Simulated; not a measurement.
Crystal: TiRh3.

```
Rh Ti
1.0
     3.82200    0.00000    0.00000
     0.00000    3.82200    0.00000
     0.00000    0.00000    3.82200
Rh Ti
3 1
Direct
  0.50000 0.50000 0.00000
  0.50000 0.00000 0.50000
  0.00000 0.50000 0.50000
  0.00000 0.00000 0.00000
```

| Item | Value |
| --- | --- |
| Program | unnamed code |
| Task | single point |
| Functional | PBEsol |
| Potentials or basis | built-in PAW |
| Cutoff | 420 eV (not typed: the program's choice for these potentials) |
| k mesh | 7 × 7 × 7 |
| Occupations | fermi-dirac, width 0.05 eV |
| Spin | no spin polarisation |

On this cell: pressure -4.3 GPa; largest force zero by symmetry; band gap on the k mesh none (metal or under the smearing width).

The same run follows on a disturbed copy (atoms moved at random, drawn with an rms of 0.05 Å):

```
CELL_PARAMETERS angstrom
3.82200 0.00000 0.00000
0.00000 3.82200 0.00000
0.00000 0.00000 3.82200
ATOMIC_POSITIONS crystal
Rh 0.50116 0.48736 0.00175
Rh 0.49646 0.00331 0.49787
Rh 0.99267 0.49497 0.50336
Ti 0.99757 0.99726 0.00407
```

**Question.** What changes?

**Answer.** The energy (extrapolated to zero smearing) moves by +4.9 meV/atom; pressure -4.0 GPa; largest force 0.510 eV/Å; band gap on the k mesh none (metal or under the smearing width).

Forces in eV/Å, atoms in the order of the input:
```
Rh  -0.217  0.426 -0.038
Rh  -0.039 -0.484  0.155
Rh   0.252  0.135 -0.055
Ti   0.004 -0.077 -0.061
```

Stress tensor (GPa, compression positive):
```
-4.04  0.02 -0.03
 0.02 -4.05 -0.16
-0.03 -0.16 -3.97
```

Caveats: the PAW data sets come from PBE, with cores solved anew for the run's functional, which leaves a small shift of forces and pressure.

Of two timed runs behind this (PBEsol single point; inputs of 4 atoms), the shorter needed 1.6 s of wall time and the longer 16 s, on one thread of Intel Xeon at 2.3 GHz. Launch command: `dft run input.yaml --threads 1 --pin off --max-ram 3584MiB --backend cpu --events-out ev --progress --plain --runs-dir out`. The hosts were shared with other jobs. The program was a development build.
